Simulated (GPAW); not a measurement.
Input of a GPAW 26.7.0 run:

Contents of run.py:

```python
from ase.calculators.mixing import SumCalculator
from ase.filters import FrechetCellFilter
from ase.io import read, write
from ase.optimize import FIRE
from dftd3.ase import DFTD3
from gpaw import GPAW, PW

atoms = read('InAs.xyz')

calc = GPAW(mode=PW(600),
            xc='RPBE',
            kpts={'size': (8, 8, 8), 'gamma': True},
            occupations={'name': 'fermi-dirac', 'width': 0.05},
            nbands=18,
            convergence={'density': 1e-05, 'forces': 0.0001},
            maxiter=150,
            txt='gpaw.txt')
atoms.calc = SumCalculator([calc, DFTD3(method='rpbe', damping='d3bj')])
opt = FIRE(FrechetCellFilter(atoms), trajectory='relax.traj', logfile='-')
done = opt.run(fmax=0.05, steps=100)
calc.write('gs.gpw')
write('result.traj', atoms)
print('Converged:', done)
print('Cell:', atoms.cell.cellpar().round(4))
print('Volume:', round(atoms.get_volume(), 4))
print(atoms.get_scaled_positions().round(5))
```

The input InAs.xyz:

```xyz
2
Lattice="0.0000000000 3.0180000000 3.0180000000 3.0180000000 0.0000000000 3.0180000000 3.0180000000 3.0180000000 0.0000000000" Properties=species:S:1:pos:R:3 pbc="T T T"
In     0.0000000000      0.0000000000      0.0000000000
As     4.5270000000      4.5270000000      4.5270000000
```

Potentials or basis: the program's PAW data sets (release 1.2.1) made for this functional, pw.

Command:

```console
$ OMP_NUM_THREADS=1 python run.py
```

Q: What does it give for the space group after relaxing (to 0.05 Å)?

A: F-43m (No. 216).

Q: Estimate the dispersion energy per atom.

A: -1.646 eV.

Q: Estimate the band gap on the k mesh.

A: 0.34 eV, direct.

Q: Predict the relaxed cell.

A: a = 4.165 Å, b = 4.165 Å, c = 4.165 Å, α = 60.00°, β = 60.00°, γ = 60.00°.

The path:
```tsv
step	energy change (eV)	largest force (eV/Å)	pressure (GPa)	volume (Å³)
1	0.0000	0.0000	-4.14	54.98
2	-0.0140	0.0000	-3.60	54.39
3	-0.0342	0.0000	-2.50	53.33
4	-0.0487	0.0000	-0.89	51.96
5	-0.0478	0.0000	1.09	50.51
6	-0.0480	0.0000	1.04	50.54
7	-0.0484	0.0000	0.95	50.61
8	-0.0490	0.0000	0.81	50.70
9	-0.0495	0.0000	0.65	50.82
10	-0.0500	0.0000	0.45	50.95
11	-0.0504	0.0000	0.24	51.10
```

Caveat: the real-space grid changes only in steps as the cell moves; spin-orbit coupling is left out, which moves the levels of the heavy elements. Expect the measured gap to be larger: semilocal functionals such as RPBE lack the derivative discontinuity.

Timing: the RPBE+D3(BJ) cell relaxation behind this (2 atoms in its input) took 2.5 min of wall time on one thread of Arm Neoverse V1. The host was shared, so the time is rough.
